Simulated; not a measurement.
A run on GeSbTe3 that went wrong

Intended: GeSbTe3, PBEsol, plane waves and PAW. The input:

```yaml
crystal:
  lattice:
    - [2.1034800504, 1.2144447733, 9.8714625907]
    - [-2.1034800504, 1.2144447733, 9.8714625907]
    - [0.0, -2.4288895466, 9.8714625907]
  atoms:
    - { symbol: Ge, position: [0.0, 0.0, 17.7042] }
    - { symbol: Sb, position: [0.0, 0.0, 11.7776] }
    - { symbol: Te, position: [0.0, 0.0, 29.5658] }
    - { symbol: Te, position: [0.0, 0.0, 23.4716] }
    - { symbol: Te, position: [0.0, 0.0, 6.3239] }
basis:
  ecutwfc: 420
kpoints:
  mp_grid: { grid: [6, 6, 6] }
hamiltonian:
  xc: pbesol
scf:
  occupations: { method: gaussian, width: 0.1 }
  max_iter: 76
output:
  forces: true
  stress: true
  eigenvalues: true
```

Command:

```bash
dft run input.yaml --threads 1 --pin off --max-ram 2560MiB --backend cpu --events-out ev --progress --plain --runs-dir out
```

Output, shortened (HF is the Harris–Foulkes energy, dr2 the density residual in eV):

```text
Pseudopotential: Te, paw, valence charge 16, recommended cutoff 420 eV (normal)
Crystal: 5 atoms, lattice volume = 151.303 Å³
Basis set: ecut = 420 eV, 2913 PW (Γ), FFT grids on a1−a3, a2−a3, a3, exchange–correlation on 60×60×144 points (8 copies of the dense FFT grid, shifted against one another)
Bands: 47, of which v1, the nominal top of the filled ones, is band 39 counted from 1 (38 counted from 0)
Symmetry: 2 space group operations
Space group: Cm (ITA 8), of the structure as read, at distance tolerance 5.3e-5 Å
k-points: 68 of 216 (time reversal used)
PAW frozen core: Ge, regenerated for the run's functional, and the local potential with it (the file was generated under x = pbe(κ = 0.804, μ = 0.2195), c = pbe(β = 0.0667))
PAW frozen core: Sb, regenerated for the run's functional, and the local potential with it (the file was generated under x = pbe(κ = 0.804, μ = 0.2195), c = pbe(β = 0.0667))
PAW frozen core: Te, regenerated for the run's functional, and the local potential with it (the file was generated under x = pbe(κ = 0.804, μ = 0.2195), c = pbe(β = 0.0667))
Initial density: superposition of atomic densities, corrected by the library's trained network
SCF iter   1: HF=-417032.573403 eV  Δρ=1.30e1  dr2=4.43e5
SCF iter   2: HF=-98808.466051 eV  Δρ=6.47e0  dr2=8.10e4
SCF iter   3: HF=-43538.089483 eV  Δρ=3.68e0  dr2=3.30e4
SCF iter   4: HF=-38616.066226 eV  Δρ=2.55e0  dr2=3.62e4
   ...
SCF iter  20: HF=-30186.699334 eV  Δρ=4.36e-5  dr2=3.44e-6
SCF iter  21: HF=-30186.699334 eV  Δρ=1.49e-5  dr2=4.27e-7
SCF iter  22: F=-30186.699334 eV  HF=-30186.699334 eV  Δρ=5.39e-6  dr2=7.52e-8
SCF 1 converged in 22 iterations: F = -30186.699334 eV  dr2 = 7.52e-8
SCF converged after 22 iterations
Free energy (F): -30186.699334 eV
E sigma→0 (E₀):  -30186.687906 eV
Entropy (-TS):   -0.022857 eV (-4.571 meV/atom)
Fermi energy:    10.412636 eV
--- Forces (eV/Å), atoms counted from 1 ---
  atom   1  Ge     0.00000000   651.93618718 -2649.09437716
  atom   2  Sb     0.00000000  -688.56271659  2798.34652032
  atom   3  Te     0.00000000  -496.57103439  2020.09452513
  atom   4  Te     0.00000000   493.63891241 -2007.72087915
  atom   5  Te     0.00000000    39.55858967  -161.62549005
--- Stress (GPa, compression-positive) ---
       -4.142941      -0.000000       0.000000
       -0.000000     283.792369   -1167.413298
        0.000000   -1167.413289    4748.357293
  P = ⅓ Tr σ = 1676.0022 GPa (16760.022 kbar)
```

Question: The run converged, but its numbers aren't those of the intended crystal and state. Why?

Answer: The fault is Cartesian positions typed as fractional ones. The positions, taken modulo the cell, no longer form the crystal. The cure is fractional positions.

The change to the input (which also takes the mesh and iteration limit of the reference run):

```diff
 crystal:
   atoms:
-    - { symbol: Ge, position: [0.0, 0.0, 17.7042] }
-    - { symbol: Sb, position: [0.0, 0.0, 11.7776] }
-    - { symbol: Te, position: [0.0, 0.0, 29.5658] }
-    - { symbol: Te, position: [0.0, 0.0, 23.4716] }
-    - { symbol: Te, position: [0.0, 0.0, 6.3239] }
+    - { symbol: Ge, position: [0.597823, 0.597823, 0.597823] }
+    - { symbol: Sb, position: [0.3977, 0.3977, 0.3977] }
+    - { symbol: Te, position: [0.99836, 0.99836, 0.99836] }
+    - { symbol: Te, position: [0.792575, 0.792575, 0.792575] }
+    - { symbol: Te, position: [0.213543, 0.213543, 0.213543] }
 kpoints:
-  mp_grid: { grid: [6, 6, 6] }
+  mp_grid: { grid: [12, 12, 12] }
 scf:
-  max_iter: 76
```

The mended run converges, with a largest force of 0.202 eV/Å, a pressure of -2.42 GPa. The faulty run's energy lay 236 eV per atom higher.

The mended run took 84 s on 1 thread of Oxide Virtual Turin-like Processor (Zen 5) (shared host), peak memory 1.1 GiB.